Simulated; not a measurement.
**Ag: other elements on the same sites**

Computed with DFT PBE, scalar-relativistic, plane waves, PAW. (420 eV cutoff, 18×18×18 k-mesh, Gaussian smearing of 0.10 eV, no spin polarisation)

Starting point, cell and atoms relaxed:

```
Ag
1.0
     1.46778    0.84743    7.18332
    -1.46778    0.84743    7.18332
     0.00000   -1.69485    7.18332
Ag
3
Direct
  0.00000 0.00000 0.00000
  0.77771 0.77771 0.77771
  0.22229 0.22229 0.22229
```

Each substitution replaces an element on all its sites; cell and atoms are then relaxed within the symmetry of the start. The crystals needn't be the stable forms of their compositions. Lengths are those of the primitive cell. Mesh and smearing follow each crystal's size and gap, and all runs are without spin polarisation.

Question: Give the relaxed structure after Ag→Na.

Answer:
```
Na
1.0
     1.87446    1.08222    9.13647
    -1.87446    1.08222    9.13647
     0.00000   -2.16444    9.13647
Na
3
Direct
  0.00000 0.00000 0.00000
  0.77778 0.77778 0.77778
  0.22222 0.22222 0.22222
```
It takes space group R-3m (No. 166, trigonal). Conventional cell: a = 3.749 Å, b = 3.749 Å, c = 27.409 Å, α = 90.00°, β = 90.00°, γ = 120.00°. Around Na (site symmetry -3m) lie 12 Na at 3.74 to 3.75 Å. Na (site symmetry 3m) has 12 Na at 3.74 to 3.75 Å as nearest neighbours.

Question: Give the relaxed structure after Ag→Li.

Answer:
```
Li
1.0
     1.52581    0.88092    7.51523
    -1.52581    0.88092    7.51523
     0.00000   -1.76185    7.51523
Li
3
Direct
  0.00000 0.00000 0.00000
  0.77774 0.77774 0.77774
  0.22226 0.22226 0.22226
```
The structure is trigonal, space group R-3m (No. 166). Conventional cell: a = 3.052 Å, b = 3.052 Å, c = 22.546 Å, α = 90.00°, β = 90.00°, γ = 120.00°. Li (site symmetry -3m) has 12 Li at 3.05 to 3.06 Å as nearest neighbours. Li (site symmetry 3m) is surrounded by 12 Li at 3.05 to 3.06 Å.

Time and hardware: 3 of the runs behind this (PBE cell relaxation; inputs of 3 atoms) needed 78 s to 2.5 min of wall time each, on one thread of Intel Xeon Platinum 8488C (Sapphire Rapids), where recorded. Launch command of the longest: `dft run input.yaml --threads 1 --pin off --max-ram 2560MiB --backend cpu --events-out ev --progress --plain --runs-dir out`. Some hosts were shared, so the times are rough. The program was a development build.
